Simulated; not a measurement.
# In2O3: ¹¹³In nuclear quadrupole resonance

Cell: a COD entry, ions relaxed with PBE at fixed cell.

Space group R-3c:H (No. 167); a = 5.4870, c = 14.5100 Å, γ = 120.00°.

| site | Wyckoff | site symmetry | x | y | z |
| --- | --- | --- | --- | --- | --- |
| In | 12c | 3. | 0.0000 | 0.0000 | 0.8579 |
| O | 18e | .2 | 0.9626 | 0.3333 | 0.0833 |

One atom of each set is listed; the run and its k-mesh use a cell of 10 atoms with edges of 5.78, 5.78, 5.78 Å.

The numbers come from a DFT calculation (PBE, plane waves and PAW, scalar-relativistic, 420 eV cutoff, Γ-centred 7×7×7 k-points, Fermi–Dirac smearing 0.02 eV).

¹¹³In: I = 9/2, Q = 761.0 mb (year-2017 value). Static lattice, zero field.

Problem. The simulated lines lie at 3.69, 7.38, 11.1, 14.8 MHz. What are |C_Q|, η and |V_zz| at In?

Solution. For I = 9/2 and η = 0 the lines are |C_Q|/24 times 1, 2, 3 and 4; η shifts the lowest up most. Here |C_Q| = 88.6 MHz, η = 0.00 and |V_zz| = 4.81 × 10²¹ V/m². The calculation gives V_zz positive; the lines don't show the sign. The site has 6 O at 2.12–2.26 Å.

An axis of threefold or higher order runs through In, so V_zz lies along it and η is zero.

At this cell the PBE pressure is 8 GPa, so with PBE the cell would grow if it were relaxed. Without spin–orbit coupling (the program notes it for In) the gradients can shift by some per cent, and by up to a factor of two, as the program warns.

Run time: the run behind this (10 atoms in its input) took 12 s of wall time on 4 threads of Arm Neoverse V2, with a peak memory of 0.64 GiB. Launch command: `dft run input.yaml --threads 4 --pin off --max-ram 8192MiB --backend cpu --events-out ev --progress --plain --runs-dir out`. The host was shared with other jobs. The program was a development build.
